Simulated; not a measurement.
# TaSe2: relaxation and properties, part 3 of 4

Aim: for TaSe2, relax cell and atoms, compute bands, density of states and charges and compare with the cell as listed.

DFT PBE+D3(BJ), scalar-relativistic, plane waves, PAW.

### Step 4. Second relaxation, mesh chosen anew

Contents of input.yaml:

```yaml
crystal:
  lattice:
    - [3.440224012, 0.0, 0.0]
    - [-1.720112006, 2.9793213891, 0.0]
    - [0.0, 0.0, 6.1460413361]
  atoms:
    - { symbol: Ta, position: [0.0, 0.0, 0.0] }
    - { symbol: Se, position: [0.6666666667, 0.3333333333, 0.7286298559] }
    - { symbol: Se, position: [0.3333333333, 0.6666666667, 0.2713701441] }
basis:
  ecutwfc: 420
kpoints:
  mp_grid: { grid: [15, 15, 8] }
hamiltonian:
  xc: pbe
  dispersion: d3bj
scf:
  occupations: { method: gaussian, width: 0.1 }
output:
  forces: true
  stress: true
  eigenvalues: true
  write_density: true
  write_potential: true
  elf: true
  volumetric_format: npy
relax:
  adjacent_minimum: "off"
  f_tol: 0.005
  max_steps: 80
  cell: { stress_tol: 0.05 }
```

Launch:

```sh
$ dft run input.yaml --threads 1 --pin off --max-ram 2560MiB --backend cpu --events-out ev --progress --plain --runs-dir out
```

Output (excerpt; [...] marks lines left out):

```text
Warning: RAYON_NUM_THREADS=1 ignored (pool sized by the plan → 1); use --threads N
[...]
Pseudopotentials: kind: paw
Pseudopotential: Ta, paw, valence charge 13, recommended cutoff 420 eV (normal), Ta.paw
Pseudopotential: Se, paw, valence charge 16, recommended cutoff 420 eV (normal), Se.paw
Functional definition: PBE
[...]
Crystal: 3 atoms, lattice volume = 62.994 Å³
[...]
  F+E_penalty+E_count = -20874.12510451 eV   max|allowed force component| = 5.287e-4 eV/Å   (the final SCF, on the basis selected at the relaxed cell)
  cell:  # Å, volume = 62.9941 Å³
    - [3.4402240119992946, 0.0, 0.0]
    - [-1.7201120059996473, 2.9793213891006105, 0.0]
    - [0.0, 0.0, 6.1460413361]
  atoms:
    - { symbol: Ta, position: [0.0, 0.0, 0.0] }
    - { symbol: Se, position: [0.6666666666666666, 0.3333333333333333, 0.7286298558999998] }
    - { symbol: Se, position: [0.3333333333333333, 0.6666666666666666, 0.2713701441] }
```

Wall time 38 s (1 thread of Arm Neoverse V1, shared host); peak memory 0.49 GiB.

The steps of the relaxation:

```
step  energy from step 1 (eV/cell)  largest force component (eV/Å)  pressure (GPa)  volume (Å³)
   1                        0.0000                          0.0005           -0.01        62.99
   2                        0.0000                          0.0005           -0.01        62.99
```

Step 1 is the start. Step 2 repeats the geometry before it on a plane-wave basis chosen anew for that cell, so its energy need not be comparable with the rows above.

|  | before | after | change |
| --- | --- | --- | --- |
| a (Å) | 3.440 | 3.440 | 0.0 % |
| b (Å) | 3.440 | 3.440 | 0.0 % |
| c (Å) | 6.146 | 6.146 | 0.0 % |
| volume (Å³/atom) | 21.00 | 21.00 | 0.0 % |
| shortest distance (Å) | 2.594 | 2.594 | 0.0 % |
| space group (0.01 Å) | P-3m1 | P-3m1 | same |

Forces and stress were held to the start's 12 operations: a distortion of lower symmetry was not tested.

Density in a lattice plane of the grid's cell (edges 3.44 and 6.15 Å, at 0.000 of the third edge), which holds Ta.

Values in e/Å³, 12 rows by 6 columns:
```
3.90 1.93 0.29 0.23 0.29 1.93
0.54 0.36 0.34 0.38 0.34 0.36
0.15 0.20 0.37 0.52 0.37 0.20
0.07 0.11 0.27 0.40 0.26 0.11
0.03 0.05 0.12 0.17 0.12 0.05
0.02 0.03 0.06 0.09 0.06 0.03
0.03 0.05 0.12 0.17 0.12 0.05
0.07 0.11 0.26 0.40 0.27 0.11
0.15 0.20 0.37 0.52 0.37 0.20
0.54 0.36 0.34 0.38 0.34 0.36
3.90 1.93 0.29 0.23 0.29 1.93
3.05 3.64 0.31 0.18 0.31 3.64
```
Columns run along the first of these edges and rows up along the second, over one cell in 6 and 12 even steps from the bottom left corner. Atoms in the plane (fractional): Ta at (0.00, 0.00).

ELF in the same plane.

Ten even steps from '0' (0.00) to '9' (0.73):
```
47973245423797
99742467642479
54334788874334
12357999997532
22468999998642
12368999998632
11247899987421
00124678764210
00001233321000
00000111110000
00001233321000
00124678764210
11247899987421
12368999998632
22468999998642
12357999997532
54334788874334
99742467642479
47973245423797
03883234323883
```
Columns run along the first of these edges and rows up along the second, over one cell in 14 and 20 even steps from the bottom left corner. Atoms in the plane (fractional): Ta at (0.00, 0.00).

Both are smooth fields of the valence electrons: close to the nuclei they are not physical.

Maxima of ELF outside the ion cores: 0.87 beside Se, off the lines to its neighbours, 0.9 Å from Se.

### Step 5. Bands, states and charges

Edit input.yaml of step 4 so:

```diff
@@ -13,2 +13,8 @@
   mp_grid: { grid: [15, 15, 8] }
+  band_path:
+    path:
+      - [[0.0, 0.0, 0.0], [0.5, 0.0, 0.0], [0.33333333, 0.33333333, 0.0], [0.0, 0.0, 0.0], [0.0, 0.0, 0.5], [0.5, 0.0, 0.5], [0.33333333, 0.33333333, 0.5], [0.0, 0.0, 0.5]]
+      - [[0.5, 0.0, 0.5], [0.5, 0.0, 0.0]]
+      - [[0.33333333, 0.33333333, 0.5], [0.33333333, 0.33333333, 0.0]]
+    npoints: 14
 hamiltonian:
@@ -18,2 +24,3 @@
   occupations: { method: gaussian, width: 0.1 }
+  n_extra_bands: 7
 output:
@@ -22,2 +29,5 @@
   eigenvalues: true
+  populations: true
+  dos: { projected: true, de: 0.02, nscf_kmesh: { grid: [23, 23, 12] } }
+  bader: true
   write_density: true
@@ -26,6 +36 @@
   volumetric_format: npy
-relax:
-  adjacent_minimum: "off"
-  f_tol: 0.005
-  max_steps: 80
-  cell: { stress_tol: 0.05 }
```

Launch:

```sh
$ dft run input.yaml --threads 1 --pin off --max-ram 2560MiB --backend cpu --events-out ev --progress --plain --runs-dir out
```

Output:

```text
Warning: RAYON_NUM_THREADS=1 ignored (pool sized by the plan → 1); use --threads N
scf.n_extra_bands = 7 over 23 filled bands (N_el = 45.0): the run solves 30 bands
Engine: dft, aarch64-unknown-linux-gnu
Pseudopotentials: kind: paw
Pseudopotential: Ta, paw, valence charge 13, recommended cutoff 420 eV (normal), Ta.paw
Pseudopotential: Se, paw, valence charge 16, recommended cutoff 420 eV (normal), Se.paw
Functional definition: PBE
  parameter kappa = 0.804
  parameter beta = 0.06672455060314922
  exchange = pbe_x(kappa = kappa, mu = beta*pi^2/3)
  correlation = pbe_c(beta = beta)
Crystal: 3 atoms, lattice volume = 62.994 Å³
Basis set: ecut = 420 eV, 1245 PW (Γ), exchange–correlation on 48×48×90 points (8 copies of the dense FFT grid, shifted against one another)
Bands: 30, of which v1, the nominal top of the filled ones, is band 23 counted from 1 (22 counted from 0)
Symmetry: 12 space group operations
Space group: P-3m1 (ITA 164), of the structure as read, at distance tolerance 4.0e-5 Å
k-points: 192 of 1800
Non-local potential: Ta, projectors of the file, l = 0: 3, l = 1: 2, l = 2: 2, l = 3: 1
Non-local potential: Se, projectors of the file, l = 0: 2, l = 1: 2, l = 2: 3, l = 3: 1
PAW form: soft (Blöchl's): semilocal exchange-correlation on the pseudo side does not see the compensation charge
PAW one-centre angular grid: Ta, 590 points (default); XC on 64 Gauss nodes
PAW one-centre angular grid: Se, 590 points (default); XC on 64 Gauss nodes
Initial density: superposition of atomic densities (neutral atoms: chi_scale 0, normalization atom), corrected by the library's trained network
Initial wavefunctions: pseudopotential atomic-orbital guess
Functional: x = pbe(κ = 0.804, μ = 0.2195149727645171), c = pbe(β = 0.06672455060314922)
SCF iter   1: F=—  HF=-20874.125292 eV  |F-HF|=—  |Δ(HF+E_count)|=         —  Δρ=2.08e-3  dr2=8.16e-3  ethr=1.77e-3  ⟨swp⟩=5.4  Hψ=24391  notcnv=0  defer=2
preconditioner: auto → LDOS  [metal: Δε(μ)=0.017 eV  Ē_g=10.197 eV  σ=0.100 eV  W_gap=0.09  n_scr=22 (ndim 8)  ℏωp=19.3 eV  f_vac=0.019  D(μ)=1.40/eV (n_scr^D=2)  β→1.0]
SCF iter   2: F=—  HF=-20874.125791 eV  |F-HF|=—  |Δ(HF+E_count)|=   4.99e-4  Δρ=1.37e-3  dr2=4.48e-3  ethr=1.81e-5  ⟨swp⟩=2.0  Hψ=8246  notcnv=0  defer=11
SCF iter   3: F=—  HF=-20874.125092 eV  |F-HF|=—  |Δ(HF+E_count)|=   6.99e-4  Δρ=2.34e-4  dr2=4.43e-5  ethr=9.94e-6  ⟨swp⟩=2.0  Hψ=6419  notcnv=0  defer=11
SCF iter   4: F=—  HF=-20874.125104 eV  |F-HF|=—  |Δ(HF+E_count)|=   1.21e-5  Δρ=5.99e-5  dr2=2.32e-6  ethr=9.84e-8  ⟨swp⟩=2.0  Hψ=6992  notcnv=0  defer=11
SCF iter   5: F=—  HF=-20874.125104 eV  |F-HF|=—  |Δ(HF+E_count)|=   3.49e-7  Δρ=1.35e-5  dr2=1.04e-7  ethr=5.14e-9  ⟨swp⟩=2.6  Hψ=8766  notcnv=0  defer=11
SCF iter   6: F=-20874.125105 eV  HF=-20874.125105 eV  |F-HF|=1.83e-9  |Δ(HF+E_count)|=   1.78e-8  Δρ=3.81e-6  dr2=4.93e-9  ethr=2.22e-10  ⟨swp⟩=11.9  Hψ=37623  notcnv=0
SCF 1 converged in 6 iterations: F = -20874.125105 eV  dr2 = 4.93e-9
NSCF: frozen V_eff on 129 k-points
NSCF: frozen V_eff on 612 k-points
SCF converged after 6 iterations
Free energy (F): -20874.125105 eV
Harris-Foulkes:  -20874.125105 eV  (|F-HF|=1.83e-9)
Internal energy: -20874.118108 eV  (E = F + TS)
E sigma→0 (E₀):  -20874.121606 eV
Entropy (-TS):   -0.006997 eV (-2.332 meV/atom)
Fermi energy:    12.574417 eV
--- Per-component energies (eV) ---
  E_band       = -839.255657
  E_kinetic    = 604.505268
  E_local      = -5286.542463  (includes V_loc(G=0)·N_el)
  E_nonlocal   = -1177.081743
  E_hartree    = 2548.497909
  E_xc         = -428.106750
  E_vxc        = -402.085591  (∫ρ·V_xc dr)
  E_paw        = -12219.130102  (= ΣΔE_a)
  E_vpaw       = 324.956743  (= ΣTr[D̂ρ^β])
  E_aug_tail   = -0.001012  (compensation charges beyond the density's cutoff)
  E_ewald      = -4914.864102
  E_disp       = -1.395113  (pairwise vdW)
  E_smearing   = -0.006997  (= −TS)
  E_closure    = 0.000000  (closes the sum)
  Σ components = -20874.125105   (vs F -20874.125105, Δ=0.00e0)
--- Forces (eV/Å), atoms counted from 1 ---
  atom   1  Ta     0.00000000    -0.00000000     0.00000000
  atom   2  Se     0.00000000    -0.00000000    -0.00053083
  atom   3  Se     0.00000000     0.00000000     0.00053083
  max |Σ_I F_I| component: 3.47e-18 eV/Å
--- Stress (GPa, compression-positive) ---
        0.001386      -0.000000       0.000000
       -0.000000       0.001386       0.000000
        0.000000       0.000000      -0.033587
  P = ⅓ Tr σ = -0.0103 GPa (-0.103 kbar)
--- Band table (eV; the first three rows and the last of 192) ---
  k-point 0: bands = ["-56.1272", "-35.3141", "-35.3141", "-35.3135", "-35.3135", "-35.3055", "-35.3052", "-35.3052", "-35.3052", "-35.3052", "-35.3049", "-22.5851", "-22.5851", "-22.5849", "-2.4445", "-0.7554", "5.6132", "9.5031", "9.5031", "11.7940", "12.2340", "12.6555", "12.6555", "12.8307", "12.8307", "16.2250", "16.2250", "17.2792", "17.7615", "21.7430"]
  k-point 1: bands = ["-56.1271", "-35.3142", "-35.3142", "-35.3134", "-35.3134", "-35.3055", "-35.3052", "-35.3052", "-35.3051", "-35.3051", "-35.3049", "-22.5851", "-22.5851", "-22.5849", "-2.4009", "-0.8376", "5.7735", "9.5118", "9.5118", "11.1093", "12.6124", "12.6124", "12.7070", "12.8268", "12.8268", "16.3052", "16.3052", "17.4993", "17.8378", "21.7924"]
  k-point 2: bands = ["-56.1271", "-35.3143", "-35.3143", "-35.3133", "-35.3133", "-35.3054", "-35.3053", "-35.3053", "-35.3050", "-35.3050", "-35.3050", "-22.5851", "-22.5851", "-22.5849", "-2.2759", "-1.0517", "6.2147", "9.5334", "9.5334", "10.1536", "12.5127", "12.5127", "12.8171", "12.8171", "13.0996", "16.5002", "16.5002", "17.9086", "18.1984", "21.8998"]
  k-point 191: bands = ["-56.1175", "-35.3150", "-35.3138", "-35.3138", "-35.3125", "-35.3045", "-35.3045", "-35.3044", "-35.3042", "-35.3037", "-35.3037", "-22.7334", "-22.7334", "-22.5331", "-0.3480", "-0.3480", "7.4170", "7.4170", "7.5106", "8.6359", "9.3022", "9.3022", "13.5950", "13.5950", "14.1137", "17.5144", "17.5144", "19.8893", "19.9488", "20.0381"]
--- Löwdin populations: 3 sites ---
  site symbol       q [e]
     0     Ta     12.5157
     1     Se     16.1571
     2     Se     16.1571
  spilling = 0.003779 (of n_electrons = 45.000000)
--- Bader charges: 3 sites ---
  site symbol  charge [e]  shift [e]
     0     Ta      1.5555     0.0050
     1     Se     -0.7777     0.0025
     2     Se     -0.7777     0.0025
  estimated error of the sums over rays = 5.9e-4 e
```

Run time: 91 s. Hardware: 1 thread of Arm Neoverse V1, shared host; peak memory 0.82 GiB.

Per atom:

```
atom  Löwdin electrons  Bader charge (e)  Bader volume (Å³)
 Ta1             12.52             +1.56               13.9
 Se2             16.16             -0.78               24.6
 Se3             16.16             -0.78               24.6
```

The Löwdin counts miss 0.17 of the 45 electrons, which the atomic orbitals do not span, so they are no charges.

From bands.tsv, the levels nearest the Fermi level at the path's corners, in eV from the Fermi level:

| point | band 19 | band 20 | band 21 | band 22 | band 23 | band 24 | band 25 | band 26 |
| --- | --- | --- | --- | --- | --- | --- | --- | --- |
| Γ | -3.07 | -0.78 | -0.34 | 0.08 | 0.08 | 0.26 | 0.26 | 3.65 |
| M | -4.19 | -3.46 | -3.17 | -1.76 | -0.96 | 2.38 | 2.86 | 3.59 |
| K | -5.10 | -3.54 | -3.54 | -3.05 | 1.51 | 1.97 | 1.97 | 3.52 |
| Γ | -3.07 | -0.78 | -0.34 | 0.08 | 0.08 | 0.26 | 0.26 | 3.65 |
| A | -3.01 | -3.01 | -0.19 | -0.19 | 0.23 | 0.23 | 0.78 | 4.21 |
| L | -4.15 | -3.42 | -1.89 | -1.44 | -1.23 | 2.38 | 2.92 | 3.81 |
| H | -5.06 | -3.94 | -3.27 | -3.27 | 1.02 | 1.02 | 1.54 | 4.94 |
| A | -3.01 | -3.01 | -0.19 | -0.19 | 0.23 | 0.23 | 0.78 | 4.21 |
| L | -4.15 | -3.42 | -1.89 | -1.44 | -1.23 | 2.38 | 2.92 | 3.81 |
| M | -4.19 | -3.46 | -3.17 | -1.76 | -0.96 | 2.38 | 2.86 | 3.59 |
| H | -5.06 | -3.94 | -3.27 | -3.27 | 1.02 | 1.02 | 1.54 | 4.94 |
| K | -5.10 | -3.54 | -3.54 | -3.05 | 1.51 | 1.97 | 1.97 | 3.52 |

Counts of states by energy window (eV from the Fermi level), total and by projection:

```csv
from,to,total,Ta 5d,Se 4p
-6,-5,2.21,0.42,1.55
-5,-4,1.68,0.38,1.14
-4,-3,3.45,1.06,2.21
-3,-2,2.61,0.63,1.85
-2,-1,1.24,0.29,0.90
-1,0,1.15,0.66,0.44
0,1,1.34,0.89,0.40
1,2,1.80,1.21,0.51
2,3,1.86,1.51,0.23
3,4,2.35,1.17,0.79
4,5,1.51,0.59,0.46
5,6,1.37,0.26,0.28
```

A further 33 or so states lie below the table's range.

Density in a lattice plane of the grid's cell (edges 3.44 and 6.15 Å, at 0.000 of the third edge), which holds Ta.

Ten even steps from ' ' (0.02 e/Å³) to '@' (4.30 e/Å³):
```
@@@@##--..          ..--##@@
##**==..              ..==**
::....                  ....
              ..            
            ......          
              ..            
                            
                            
                            
                            
                            
                            
                            
              ..            
            ......          
              ..            
::....                  ....
##**==..              ..==**
@@@@##--..          ..--##@@
##@@@@==..          ..==@@@@
```
Columns run along the first of these edges and rows up along the second, over one cell in 14 and 20 even steps from the bottom left corner. Atoms in the plane (fractional): Ta at (0.00, 0.00).

ELF in the same plane.

Ten even steps from ' ' (0.00) to '@' (0.73):
```
==##@@##--::==++==::--##@@##
@@@@##==::==**##**==::==##@@
++==----==##%%%%%%##==----==
..::--++##@@@@@@@@@@##++--::
::::==**%%@@@@@@@@@@%%**==::
..::--**%%@@@@@@@@@@%%**--::
....::==##%%@@@@@@%%##==::..
    ..::==**##%%##**==::..  
        ..::------::..      
          ..........        
        ..::------::..      
    ..::==**##%%##**==::..  
....::==##%%@@@@@@%%##==::..
..::--**%%@@@@@@@@@@%%**--::
::::==**%%@@@@@@@@@@%%**==::
..::--++##@@@@@@@@@@##++--::
++==----==##%%%%%%##==----==
@@@@##==::==**##**==::==##@@
==##@@##--::==++==::--##@@##
  --%%%%--::--==--::--%%%%--
```
Columns run along the first of these edges and rows up along the second, over one cell in 14 and 20 even steps from the bottom left corner. Atoms in the plane (fractional): Ta at (0.00, 0.00).

Both are smooth fields of the valence electrons: close to the nuclei they are not physical.

The highest ELF values outside the cores: 0.87 beside Se, off the lines to its neighbours, 0.9 Å from Se.

### Step 6. Changed: xc_grid 3, occupations.method methfessel_paxton, chi_scale 0.3

Contents of input.yaml:

```yaml
crystal:
  lattice:
    - [3.440224012, 0.0, 0.0]
    - [-1.720112006, 2.9793213891, 0.0]
    - [0.0, 0.0, 6.1460413361]
  atoms:
    - { symbol: Ta, position: [0.0, 0.0, 0.0] }
    - { symbol: Se, position: [0.6666666667, 0.3333333333, 0.7286298559] }
    - { symbol: Se, position: [0.3333333333, 0.6666666667, 0.2713701441] }
basis:
  ecutwfc: 420
  xc_grid: 3
kpoints:
  mp_grid: { grid: [15, 15, 8] }
hamiltonian:
  xc: pbe
  dispersion: d3bj
scf:
  occupations: { method: methfessel_paxton, width: 0.1 }
  initial_density: { chi_scale: 0.3 }
output:
  forces: true
  eigenvalues: true
  stress: true
```

Launch:

```sh
$ dft run input.yaml --threads 1 --pin off --max-ram 2560MiB --backend cpu --events-out ev --progress --plain --runs-dir out
```

Output (excerpt; [...] marks lines left out):

```text
Warning: RAYON_NUM_THREADS=1 ignored (pool sized by the plan → 1); use --threads N
[...]
Pseudopotentials: kind: paw
Pseudopotential: Ta, paw, valence charge 13, recommended cutoff 420 eV (normal), Ta.paw
Pseudopotential: Se, paw, valence charge 16, recommended cutoff 420 eV (normal), Se.paw
Functional definition: PBE
[...]
Crystal: 3 atoms, lattice volume = 62.994 Å³
[...]
Fermi energy:    12.579655 eV
[...]
--- Forces (eV/Å), atoms counted from 1 ---
  atom   1  Ta     0.00000000     0.00000000     0.00000000
  atom   2  Se    -0.00000000    -0.00000000     0.00004869
  atom   3  Se    -0.00000000     0.00000000    -0.00004869
[...]
--- Stress (GPa, compression-positive) ---
       -0.012068      -0.000000       0.000000
       -0.000000      -0.012068       0.000000
        0.000000       0.000000      -0.051883
  P = ⅓ Tr σ = -0.0253 GPa (-0.253 kbar)
--- Band table (eV; the first three rows and the last of 192) ---
[... band rows left out ...]
[...]
```

Run time: 26 s. Hardware: 1 thread of Arm Neoverse V1, shared host; peak memory 0.51 GiB.

```
    run     ending       energy change  pressure (GPa)  gap (eV)  force (eV/Å)  cycles  time
 step 5  converged                   0             0.0      0.00          0.00       6  91 s
variant  converged  0.0 meV/atom (σ→0)             0.0      0.00          0.00      11  26 s
```

Changing the numerical grids, smearing and start leaves the energy as it was (0.0 meV/atom).

### Step 7. Back to the database's cell

Contents of input.yaml:

```yaml
crystal:
  lattice:
    - [3.5098476785, 0.0, 0.0]
    - [-1.7549238393, 3.039617253, 0.0]
    - [0.0, 0.0, 6.59959885]
  atoms:
    - { symbol: Ta, position: [0.0, 0.0, 0.0] }
    - { symbol: Se, position: [0.66666667, 0.33333333, 0.75339273] }
    - { symbol: Se, position: [0.33333333, 0.66666667, 0.24660727] }
basis:
  ecutwfc: 420
kpoints:
  mp_grid: { grid: [15, 15, 6] }
hamiltonian:
  xc: pbe
  dispersion: d3bj
scf:
  occupations: { method: gaussian, width: 0.1 }
output:
  forces: true
  stress: true
  eigenvalues: true
  populations: true
```

Launch:

```sh
$ dft run input.yaml --threads 1 --pin off --max-ram 2560MiB --backend cpu --events-out ev --progress --plain --runs-dir out
```

Output (excerpt; [...] marks lines left out):

```text
Warning: RAYON_NUM_THREADS=1 ignored (pool sized by the plan → 1); use --threads N
[...]
Pseudopotentials: kind: paw
Pseudopotential: Ta, paw, valence charge 13, recommended cutoff 420 eV (normal), Ta.paw
Pseudopotential: Se, paw, valence charge 16, recommended cutoff 420 eV (normal), Se.paw
Functional definition: PBE
[...]
Crystal: 3 atoms, lattice volume = 70.408 Å³
[...]
  atom   3  Se     0.00000000     0.00000000     0.29695622
[...]
--- Stress (GPa, compression-positive) ---
       -2.370699      -0.000000       0.000000
       -0.000000      -2.370699       0.000000
        0.000000       0.000000      -0.390773
  P = ⅓ Tr σ = -1.7107 GPa (-17.107 kbar)
--- Band table (eV; the first three rows and the last of 146) ---
[... band rows left out ...]
[...]
--- Löwdin populations: 3 sites ---
  site symbol       q [e]
     0     Ta     12.4650
     1     Se     16.1810
     2     Se     16.1810
  spilling = 0.003847 (of n_electrons = 45.000000)
```

Wall time 15 s (1 thread of Arm Neoverse V1, shared host); peak memory 0.46 GiB.

By site:

```
atom  Löwdin electrons
 Ta1             12.46
 Se2             16.18
 Se3             16.18
```

The Löwdin counts miss 0.17 of the 45 electrons, which the atomic orbitals do not span, so they are no charges.

(Part 3 of 4 ends here.)
